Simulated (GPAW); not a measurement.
PtS2:

```
CELL_PARAMETERS angstrom
3.54320 0.00000 0.00000
-1.77160 3.06850 0.00000
0.00000 0.00000 5.03880
ATOMIC_POSITIONS crystal
Pt 0.00000 0.00000 0.00000
S 0.66667 0.33333 0.77300
S 0.33333 0.66667 0.22700
```

```yaml
Program: GPAW 26.7.0
Task: relaxation of cell and atoms
Functional: LDA
Potentials_or_basis: the program's PAW data sets (release 1.2.1) made for this functional
Cutoff: 600 eV
Basis: pw
k_mesh: 9 × 9 × 5
Occupations: fermi-dirac, width 0.05 eV
Spin: no spin polarisation
```

At the start: pressure 3.0 GPa; volume 18.26 Å³/atom.

Problem. Where does the relaxation end?

Solution. Over 28 steps the energy falls by 29.3 meV/atom and the volume is 16.47 Å³/atom (-9.8 %); space group P-3m1 (No. 164, to 0.05 Å).

The path:
| step | energy change (eV) | largest force (eV/Å) | pressure (GPa) | volume (Å³) |
| --- | --- | --- | --- | --- |
| 1 | 0.0000 | 0.7646 | 3.04 | 54.78 |
| 2 | -0.0135 | 0.6081 | 1.84 | 54.97 |
| 3 | -0.0284 | 0.3447 | -0.13 | 55.28 |
| 4 | -0.0336 | 0.0544 | -2.16 | 55.54 |
| 5 | -0.0341 | 0.0608 | -2.08 | 55.50 |
| 6 | -0.0349 | 0.0732 | -1.93 | 55.44 |
| 7 | -0.0361 | 0.0904 | -1.71 | 55.34 |
| 8 | -0.0374 | 0.1108 | -1.44 | 55.21 |
| 9 | -0.0387 | 0.1323 | -1.13 | 55.07 |
| 10 | -0.0400 | 0.1519 | -0.82 | 54.90 |
| 11 | -0.0413 | 0.1666 | -0.53 | 54.74 |
| 12 | -0.0427 | 0.1740 | -0.27 | 54.55 |
| 13 | -0.0443 | 0.1693 | -0.08 | 54.36 |
| 14 | -0.0461 | 0.1487 | 0.00 | 54.17 |
| 15 | -0.0481 | 0.1104 | -0.05 | 53.97 |
| 16 | -0.0503 | 0.0576 | -0.23 | 53.78 |
| 17 | -0.0525 | 0.0018 | -0.45 | 53.57 |
| 18 | -0.0549 | 0.0388 | -0.59 | 53.31 |
| 19 | -0.0582 | 0.0488 | -0.54 | 52.98 |
| 20 | -0.0626 | 0.0228 | -0.26 | 52.59 |
| 21 | -0.0677 | 0.0270 | 0.10 | 52.16 |
| 22 | -0.0735 | 0.0660 | 0.21 | 51.75 |
| 23 | -0.0794 | 0.0637 | -0.15 | 51.39 |
| 24 | -0.0842 | 0.0348 | -0.72 | 50.99 |
| 25 | -0.0876 | 0.0406 | -0.59 | 50.31 |
| 26 | -0.0876 | 0.0614 | 0.33 | 49.37 |
| 27 | -0.0877 | 0.0494 | 0.24 | 49.38 |
| 28 | -0.0879 | 0.0283 | 0.08 | 49.42 |

Final structure:
```
CELL_PARAMETERS angstrom
3.56399 0.00000 0.00000
-1.78199 3.08650 0.00000
0.00000 0.00000 4.49223
ATOMIC_POSITIONS crystal
Pt 0.00000 0.00000 0.00000
S 0.66667 0.33333 0.73713
S 0.33333 0.66667 0.26287
```

Caveat: the real-space grid changes only in steps as the cell moves.

A run of the LDA cell relaxation behind this (3 atoms in its input) took 15 min of wall time on one thread of Arm Neoverse V2. The host was shared, so the time is rough.
